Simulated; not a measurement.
Input, command and steps of a relaxation.

```yaml
crystal:
  lattice:
    - [7.456694816, 0.0, 0.0]
    - [0.0, 7.456694816, 0.0]
    - [0.0, 0.0, 3.728347408]
  atoms:
    - { symbol: "Y", position: [0.25, 0.25, 0.5] }
    - { symbol: "Y", position: [0.25, 0.75, 0.5] }
    - { symbol: "Y", position: [0.75, 0.25, 0.5] }
    - { symbol: "Y", position: [0.75, 0.75, 0.5] }
    - { symbol: Hg, position: [0.0, 0.5, 0.0] }
    - { symbol: Hg, position: [0.0, 0.0, 0.0] }
    - { symbol: Hg, position: [0.5, 0.5, 0.0] }
    - { symbol: Hg, position: [0.5, 0.0, 0.0] }
    - { symbol: H, position: [0.5, 0.5, 0.5] }
basis:
  ecutwfc: 420
kpoints:
  mp_grid: { grid: [4, 4, 8] }
hamiltonian:
  xc: pbe
scf:
  occupations: { method: gaussian, width: 0.1 }
output:
  forces: true
  stress: true
  eigenvalues: true
relax:
  adjacent_minimum: "off"
  f_tol: 0.025
  max_steps: 70
  cell: { stress_tol: 0.12 }
```

```bash
dft run input.yaml --threads 2 --pin off --max-ram 5120MiB --backend cpu --events-out ev --progress --plain --runs-dir out
```

Method: DFT PBE, scalar-relativistic, plane waves, PAW.

Of 6 frames 6 are shown, positions in Å and forces in eV/Å; the SCF threshold varies from step to step. Steps run on the plane waves of an earlier cell, with a Pulay correction in the pressure. The basis is chosen afresh for the last frame, the zero of the energies, and can be on the way; energy and pressure step there, also at an unchanged geometry.

```xyz
9
Lattice="7.4567 0.0000 0.0000 0.0000 7.4567 0.0000 0.0000 0.0000 3.7283" Properties=species:S:1:pos:R:3:forces:R:3 pbc="T T T" step=1 free_energy_over_end_meV_per_atom=15.91 pressure_GPa=1.15
Y     1.8642    1.8642    1.8642   -0.1470   -0.1470    0.0000
Y     1.8642    5.5925    1.8642   -0.1470    0.1470    0.0000
Y     5.5925    1.8642    1.8642    0.1470   -0.1470    0.0000
Y     5.5925    5.5925    1.8642    0.1470    0.1470    0.0000
Hg    0.0000    3.7283    0.0000    0.0000    0.0000    0.0000
Hg    0.0000    0.0000    0.0000    0.0000    0.0000    0.0000
Hg    3.7283    3.7283    0.0000    0.0000    0.0000    0.0000
Hg    3.7283    0.0000    0.0000    0.0000    0.0000    0.0000
H     3.7283    3.7283    1.8642    0.0000    0.0000    0.0000
9
Lattice="7.3607 0.0000 0.0000 0.0000 7.3607 0.0000 0.0000 0.0000 3.9128" Properties=species:S:1:pos:R:3:forces:R:3 pbc="T T T" step=2 free_energy_over_end_meV_per_atom=7.29 pressure_GPa=-0.73
Y     1.7857    1.7857    1.9564    0.3020    0.3020    0.0000
Y     1.7857    5.5750    1.9564    0.3020   -0.3020    0.0000
Y     5.5750    1.7857    1.9564   -0.3020    0.3020    0.0000
Y     5.5750    5.5750    1.9564   -0.3020   -0.3020    0.0000
Hg    0.0000    3.6804    0.0000    0.0000    0.0000    0.0000
Hg    0.0000    0.0000    0.0000    0.0000    0.0000    0.0000
Hg    3.6804    3.6804    0.0000    0.0000    0.0000    0.0000
Hg    3.6804    0.0000    0.0000    0.0000    0.0000    0.0000
H     3.6804    3.6804    1.9564    0.0000    0.0000    0.0000
9
Lattice="7.3304 0.0000 0.0000 0.0000 7.3304 0.0000 0.0000 0.0000 3.9106" Properties=species:S:1:pos:R:3:forces:R:3 pbc="T T T" step=3 free_energy_over_end_meV_per_atom=1.11 pressure_GPa=-0.23
Y     1.8094    1.8094    1.9553    0.0810    0.0810    0.0000
Y     1.8094    5.5210    1.9553    0.0810   -0.0810    0.0000
Y     5.5210    1.8094    1.9553   -0.0810    0.0810    0.0000
Y     5.5210    5.5210    1.9553   -0.0810   -0.0810    0.0000
Hg    0.0000    3.6652    0.0000    0.0000    0.0000    0.0000
Hg    0.0000    0.0000    0.0000    0.0000    0.0000    0.0000
Hg    3.6652    3.6652    0.0000    0.0000    0.0000    0.0000
Hg    3.6652    0.0000    0.0000    0.0000    0.0000    0.0000
H     3.6652    3.6652    1.9553    0.0000    0.0000    0.0000
9
Lattice="7.2880 0.0000 0.0000 0.0000 7.2880 0.0000 0.0000 0.0000 3.9375" Properties=species:S:1:pos:R:3:forces:R:3 pbc="T T T" step=4 free_energy_over_end_meV_per_atom=0.11 pressure_GPa=0.04
Y     1.8114    1.8114    1.9687   -0.0020   -0.0020    0.0000
Y     1.8114    5.4766    1.9687   -0.0020    0.0020    0.0000
Y     5.4766    1.8114    1.9687    0.0020   -0.0020    0.0000
Y     5.4766    5.4766    1.9687    0.0020    0.0020    0.0000
Hg    0.0000    3.6440    0.0000    0.0000    0.0000    0.0000
Hg    0.0000    0.0000    0.0000    0.0000    0.0000    0.0000
Hg    3.6440    3.6440    0.0000    0.0000    0.0000    0.0000
Hg    3.6440    0.0000    0.0000    0.0000    0.0000    0.0000
H     3.6440    3.6440    1.9687    0.0000    0.0000    0.0000
9
Lattice="7.2791 0.0000 0.0000 0.0000 7.2791 0.0000 0.0000 0.0000 3.9478" Properties=species:S:1:pos:R:3:forces:R:3 pbc="T T T" step=5 free_energy_over_end_meV_per_atom=0.08 pressure_GPa=0.01
Y     1.8093    1.8093    1.9739   -0.0010   -0.0010    0.0000
Y     1.8093    5.4698    1.9739   -0.0010    0.0010    0.0000
Y     5.4698    1.8093    1.9739    0.0010   -0.0010    0.0000
Y     5.4698    5.4698    1.9739    0.0010    0.0010    0.0000
Hg    0.0000    3.6395    0.0000    0.0000    0.0000    0.0000
Hg    0.0000    0.0000    0.0000    0.0000    0.0000    0.0000
Hg    3.6395    3.6395    0.0000    0.0000    0.0000    0.0000
Hg    3.6395    0.0000    0.0000    0.0000    0.0000    0.0000
H     3.6395    3.6395    1.9739    0.0000    0.0000    0.0000
9
Lattice="7.2791 0.0000 0.0000 0.0000 7.2791 0.0000 0.0000 0.0000 3.9478" Properties=species:S:1:pos:R:3:forces:R:3 pbc="T T T" step=6 free_energy_over_end_meV_per_atom=0.00 pressure_GPa=0.01
Y     1.8093    1.8093    1.9739   -0.0010   -0.0010    0.0000
Y     1.8093    5.4698    1.9739   -0.0010    0.0010    0.0000
Y     5.4698    1.8093    1.9739    0.0010   -0.0010    0.0000
Y     5.4698    5.4698    1.9739    0.0010    0.0010    0.0000
Hg    0.0000    3.6395    0.0000    0.0000    0.0000    0.0000
Hg    0.0000    0.0000    0.0000    0.0000    0.0000    0.0000
Hg    3.6395    3.6395    0.0000    0.0000    0.0000    0.0000
Hg    3.6395    0.0000    0.0000    0.0000    0.0000    0.0000
H     3.6395    3.6395    1.9739    0.0000    0.0000    0.0000
```

Time: 97 s on 2 threads of Arm Neoverse V1, on a shared host, peak memory 0.71 GiB.

Spin–orbit coupling is left out, which can shift energies with elements as heavy as these.